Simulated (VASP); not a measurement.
Runs of VASP 6.6.1 on BeTe. Symmetry: P6_3mc, No. 186, hexagonal system. Conventional cell: a = 3.997 Å, b = 3.997 Å, c = 6.587 Å, α = 90.00°, β = 90.00°, γ = 120.00°. Be (site symmetry 3m) has 4 Te at 2.45 to 2.46 Å as nearest neighbours. Around Te (site symmetry 3m) lie 4 Be at 2.45 to 2.46 Å. The cell comes from a database or a generator and needn't be the stable form of this composition.

```tsv
task	level	cell	k mesh	cutoff (eV)	smearing	gap on the mesh (eV)	pressure (GPa)	relaxed volume (Å³/atom)
relaxation of cell and atoms	PBE	relaxed	9 × 9 × 4	600	gaussian 0.02 eV	2.26	0.0	(b)
relaxation of cell and atoms	PBEsol	relaxed	9 × 9 × 4	600	gaussian 0.02 eV	2.13	0.0	22.10
single point	PBE	P6_3mc, 22.7 Å³/atom	9 × 9 × 4	520	gaussian 0.02 eV	(a)	0.1	-
single point	PBE	P6_3mc, 22.78 Å³/atom	6 × 6 × 4	520	gaussian 0.1 eV	2.23	0.0	-
single point	PBEsol	P6_3mc, 22.0 Å³/atom	9 × 9 × 4	520	gaussian 0.02 eV	2.12	0.3	-
```

Alike in all rows: potentials or basis VASP PAW PBE potentials, release 64 (Be, Te); no spin polarisation.

**Question.** Fill in the values left out.

**Answer.** (a) 2.25; (b) 22.75.

Caveats: spin-orbit coupling is left out, which moves the levels of the heavy elements; an odd mesh through Γ misses points on the zone boundary, where band edges often lie (some runs); the PAW data sets were made with another functional, which shifts forces and pressure a little (some runs).

A k mesh can miss the band edges, and the runs leave out spin-orbit coupling on Te.

Wall time of the runs with 4 atoms in the input: PBEsol single point, 19 s; PBE single point (2 runs), 14 to 24 s each; PBE cell relaxation, 41 s; PBEsol cell relaxation, 66 s. They ran on one MPI rank of Intel Xeon 6975P-C (Granite Rapids). Launch command: `mpirun -np 1 vasp_std > vasp.out`. This isn't a like-for-like benchmark. The hosts were shared, so the times are rough.
